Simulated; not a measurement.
## SbO2 from LDA upwards

The starting cell is an entry of the Crystallography Open Database (1999):

```xyz
12
Lattice="6.0305 -2.4180 0.0000 6.0305 2.4180 0.0000 -1.3569 0.0000 5.2092" Properties=species:S:1:pos:R:3 pbc="T T T"
Sb    3.0152    1.2090    0.0000
Sb    2.3368   -1.2090    2.6046
Sb    5.6913   -1.0393    1.3023
Sb    5.0128    1.0393    3.9069
O     1.3979    0.2500    3.5141
O     8.6277    0.2500    4.2997
O     9.3062   -0.2500    1.6951
O     2.0764   -0.2500    0.9095
O     5.8538   -0.4246    5.0263
O     4.1719   -0.4246    2.7874
O     4.8503    0.4246    0.1828
O     6.5322    0.4246    2.4217
```

Atoms and cell were relaxed at zero pressure with plane-wave PAW DFT (one set of PAW datasets, made under PBE, for all functionals; 420 eV; 4×4×4 Γ-centred mesh, fermi-dirac occupations of width 0.020 eV; no spin polarisation, no spin-orbit coupling, no dispersion correction), keeping the symmetry (C2/c, No. 15).

Question: Which functional gives the smallest cell, and how wide is the spread?

Answer: The relaxed conventional cells:

```json
{"functional": "LDA", "a (Å)": "11.947", "b (Å)": "4.826", "c (Å)": "5.336", "β (°)": "105.35", "volume (Å³/atom)": "12.36", "formation energy (eV/atom)": "-1.661"}
{"functional": "PBEsol", "a (Å)": "12.066", "b (Å)": "4.869", "c (Å)": "5.406", "β (°)": "104.73", "volume (Å³/atom)": "12.80", "formation energy (eV/atom)": "-1.411"}
{"functional": "PBE", "a (Å)": "12.231", "b (Å)": "4.925", "c (Å)": "5.530", "β (°)": "103.31", "volume (Å³/atom)": "13.51", "formation energy (eV/atom)": "-1.306"}
{"functional": "the entry", "a (Å)": "12.061", "b (Å)": "4.836", "c (Å)": "5.383", "β (°)": "104.60", "volume (Å³/atom)": "12.66", "formation energy (eV/atom)": "–"}
```

LDA gives the smallest volume and PBE the largest, 9.3 % more, the usual order, since LDA overbinds and PBE's gradient terms loosen the lattice. Against the entry's volume: LDA -2.3 %, PBEsol +1.1 %, PBE +6.7 %; PBEsol comes nearest. The formation energies span 0.36 eV an atom, lowest under LDA.

Caveats: each relaxation keeps the start's symmetry, so a distorted cell may lie lower; computed cells are at 0 K with fixed nuclei, while the entry holds thermal expansion, often some tenths of a per cent in volume and more in soft crystals; formation energies are at zero smearing against the elements' usual phases under the same functional, gases as free molecules, uncorrected.

Timing: 4 timed runs behind this (inputs of 12 atoms) took 13 to 21 s of wall time each, on 4 threads of AMD EPYC 9R45 (Zen 5). Launch command: `dft run input.yaml --threads 4 --pin off --max-ram 10240MiB --backend cpu --events-out ev --progress --plain --runs-dir out`. The hosts were shared, and the program was a development build.
